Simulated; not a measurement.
**Ni3Sn under pressure**

Computed with DFT PBE, scalar-relativistic, plane waves, PAW. Plane waves to 420 eV; Γ-centred k mesh 12×12×12; Fermi-Dirac smearing of 0.15 eV. No spin polarisation. Phonons by linear response, acoustic sum rule imposed.

The cell, relaxed at this level:
```cif
data_structure
_symmetry_space_group_name_H-M 'Fm-3m'
_symmetry_Int_Tables_number 225
_cell_length_a 5.9457
_cell_length_b 5.9457
_cell_length_c 5.9457
_cell_angle_alpha 90.000
_cell_angle_beta 90.000
_cell_angle_gamma 90.000
_cell_volume 210.19
loop_
_atom_site_label
_atom_site_type_symbol
_atom_site_symmetry_multiplicity
_atom_site_Wyckoff_symbol
_atom_site_fract_x
_atom_site_fract_y
_atom_site_fract_z
_atom_site_occupancy
Ni1 Ni 4 b 0.50000 0.00000 0.00000 1
Ni2 Ni 8 c 0.25000 0.75000 0.75000 1
Sn1 Sn 4 a 0.00000 0.00000 0.00000 1
```

In a metal, frequencies and elastic constants depend on the k mesh and the smearing, soft modes and shear constants most. Spin polarisation was left out, and a magnetic state may lie lower. Spin–orbit coupling is left out, which matters for heavy elements.

Problem. The cell is relaxed again at 5 and 15 GPa. How do volume, gap and optical modes at Γ (cm⁻¹, counted from the lowest optical one; a degenerate one stands once) change?

Solution.
```
          0 GPa  5 GPa  15 GPa
    V/V0  1.000  0.971   0.925
gap (eV)   0.00   0.00    0.00
  mode 1    154    167     191
  mode 4    165    177     198
  mode 7    222    236     261
```

Cost: 3 runs of about 8.7 core-minutes in all, on Intel Xeon Processor @ 2.70GHz (shared hosts).